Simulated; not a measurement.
**Notes on CsCuO$_{2}$**

```xyz
8
Lattice="2.6490 6.1860 0.0000 2.6490 -6.1860 0.0000 0.0000 0.0000 -5.5111" Properties=species:S:1:pos:R:3 pbc="T T T"
Cu    0.0000    0.0000   -4.1333
Cu    0.0000    0.0000   -1.3778
O     2.6490   -4.9117    0.0000
O     2.6490    4.9117   -2.7555
O     2.6490    4.9117    0.0000
O     2.6490   -4.9117   -2.7555
Cs    2.6490   -2.2393   -4.1333
Cs    2.6490    2.2393   -1.3778
```

Single point with LDA, spin-orbit coupling. Cutoff 420 eV, PAW datasets, 5×5×4 Γ-centred k mesh, fermi-dirac filling (width 0.1 eV).

The state carries no moments; the state need not be the lowest.

**Formation energy.** -1.16 eV an atom against the elements' usual phases (free molecules for gases, crystals otherwise, with no correction for O₂ or N₂), so it is bound against them; other compounds may still compete. Relaxing would lower it.
**Electronic structure.** The gap is 0.72 eV, indirect (the least direct gap found is 1.01 eV).
**Stress.** The pressure is -6.8 GPa (compression positive), so with the atoms held at these fractions the cell would first shrink; the forces are large, so a full relaxation may end otherwise. The principal stresses -9.9, -8.7, -2.0 GPa differ, so its shape would change too.
**Band edges.** Within 0.7 eV of the edges, the states project mainly on O p (68 %) and Cu d (28 %) below the gap and on O p (61 %) and Cu d (34 %) above it.
**Forces.** The largest is on O3 (and as large on other atoms): 1.52 eV/Å, components (0.00, -1.52, -0.08). It makes 50° with the line to a nearest neighbour, Cu1 at 1.88 Å.

Origin: a database entry at a rescaled volume. Caveats: atoms or cell far from equilibrium; the SCF threshold is loose for a stress.

The run behind this (8 atoms in its input) took 2.3 min on 4 threads (processor not recorded). The program was a development build.
